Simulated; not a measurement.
PbO2 under changes of volume

One of the cells (13.151 Å³/atom); the others are scaled copies at fixed shape and fractional positions:

```xyz
3
Lattice="0.0000 2.7020 2.7020 2.7020 0.0000 2.7020 2.7020 2.7020 0.0000" Properties=species:S:1:pos:R:3 pbc="T T T"
Pb    0.0000    0.0000    0.0000
O     4.0530    4.0530    4.0530
O     1.3510    1.3510    1.3510
```

The cell comes from a database or a generator and needn't be the stable form of this composition.

| Quantity | Value |
| --- | --- |
| Program | unnamed code |
| Functional | r2SCAN |
| Potentials or basis | all-electron LAPW, scalar-relativistic |
| Cutoff | 291 eV (chosen from the basis error) |
| Basis error allowed | 0.002 eV/atom |
| k mesh | 9 × 9 × 9 |
| Occupations | fermi-dirac, width 0.05 eV |
| Spin | no spin polarisation |

```csv
volume (Å³/atom),energy over the lowest point (meV/atom),pressure (GPa)
12.362,0.74,2.3
12.625,0.00,-1.1
12.888,4.35,-4.0
13.151,13.26,-6.7
13.414,26.31,-9.1
13.677,43.06,-11.2
13.940,?,?
```

Question: What does the run at 13.940 Å³/atom give?

Answer: Energy over the lowest point 63.05 meV/atom; pressure -13.1 GPa.

Worked out: A Birch-Murnaghan fit of order 3 (a polynomial in V^(-2/3)) to the other rows has its minimum at 12.53 Å³/atom with B0 = V·E''(V) = 153 GPa and B' = 4.0. It gives 63.16 meV/atom at 13.940 Å³/atom, against the run's 63.05, and -dE/dV = -13.2 GPa, against -13.1.

Energies are extrapolated to zero smearing.

The runs don't all hold the same shells in valence.

Timing: 7 timed runs behind this (r2SCAN single point; inputs of 3 atoms) took 9.1 to 10 s of wall time each (median 9.6 s), on 2 threads of Arm Neoverse V1. Launch command: `dft run input.yaml --threads 2 --pin off --max-ram 8192MiB --backend cpu --events-out ev --progress --plain --runs-dir out`. The hosts were shared, and the program was a development build.
